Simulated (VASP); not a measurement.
Crystal: YSi2.

```
CELL_PARAMETERS angstrom
4.07549 0.00000 0.00000
-2.03774 3.52947 0.00000
0.00000 0.00000 3.99013
ATOMIC_POSITIONS crystal
Y 0.00000 0.00000 0.00000
Si 0.33333 0.66667 0.50000
Si 0.66667 0.33333 0.50000
```

The cell comes from a database or a generator and needn't be the stable form of this composition.

```yaml
Program: VASP 6.6.1
Task: relaxation of cell and atoms
Functional: PBEsol
Potentials_or_basis: VASP PAW PBE potentials, release 64 (Y_sv, Si)
Cutoff: 580 eV
k_mesh: 12 × 12 × 10
Occupations: gaussian, width 0.1 eV
Spin: no spin polarisation
```

At the start: pressure -2.3 GPa; volume 19.13 Å³/atom.

Task: How do energy, volume and symmetry change on relaxing?

Result: Over 5 steps the energy falls by 5.5 meV/atom and the volume is 18.58 Å³/atom (-2.9 %); space group P6/mmm (No. 191, to 0.05 Å).

The path:
```tsv
step	energy change (eV)	largest force (eV/Å)	pressure (GPa)	volume (Å³)
1	0.0000	0.0000	-2.25	57.40
2	-0.0122	0.0000	1.14	55.19
3	-0.0136	0.0000	0.27	55.71
4	-0.0161	0.0000	0.11	55.73
5	-0.0165	0.0000	0.02	55.74
```

Final structure:
```yaml
crystal:
  lattice:
    - [4.06688, 0.00000, 0.00000]
    - [-2.03344, 3.52202, 0.00000]
    - [0.00000, 0.00000, 3.89153]
  atoms:
    - { symbol: Y, position: [0.00000, 0.00000, 0.00000] }
    - { symbol: Si, position: [0.33333, 0.66667, 0.50000] }
    - { symbol: Si, position: [0.66667, 0.33333, 0.50000] }
```

Caveat: the PAW data sets were made with another functional, which shifts forces and pressure a little.

Time and hardware: the PBEsol cell relaxation behind this (3 atoms in its input) needed 1.7 min of wall time on one MPI rank of Intel Xeon 6975P-C (Granite Rapids). Launch command: `mpirun -np 1 vasp_std > vasp.out`. The host was shared with other jobs, which can slow a run.
